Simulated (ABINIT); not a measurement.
TaC:

```xyz
2
Lattice="0.0000 2.2230 2.2230 2.2230 0.0000 2.2230 2.2230 2.2230 0.0000" Properties=species:S:1:pos:R:3 pbc="T T T"
Ta    0.0000    0.0000    0.0000
C     2.2230    2.2230    2.2230
```

Base run:

```yaml
Program: ABINIT 10.8.3 (patched build)
Functional: r2SCAN
Potentials_or_basis: SG15 NC PBE v1.2
Cutoff: 1306 eV
k_mesh: 10 × 10 × 10
Occupations: fermi-dirac, width 0.05 eV
Spin: no spin polarisation
```

Its results: band gap on the k mesh none (metal or under the smearing width); pressure -6.6 GPa.

**Question.** The run is repeated on the same cell with these changes: potentials or basis from SG15 NC PBE v1.2 to unnamed-code NC r2SCAN; cutoff from 1306 eV to 1469 eV; valence electrons from 31 to 17. What comes out?

**Answer.** Band gap on the k mesh none (metal or under the smearing width); pressure 4.4 GPa.

Caveats: spin-orbit coupling is left out, which moves the levels of the heavy elements; the potentials were made for another functional, which shifts forces and pressure (some runs).

Cost: of two timed runs behind this (r2SCAN band structure; inputs of 2 atoms), the shorter took 2.5 min of wall time and the longer 6.1 min, on 4 MPI ranks of Arm Neoverse V1. Launch command: `mpirun --bind-to none -np 4 abinit run.abi > log 2>&1`. The hosts were shared, so the times are rough.
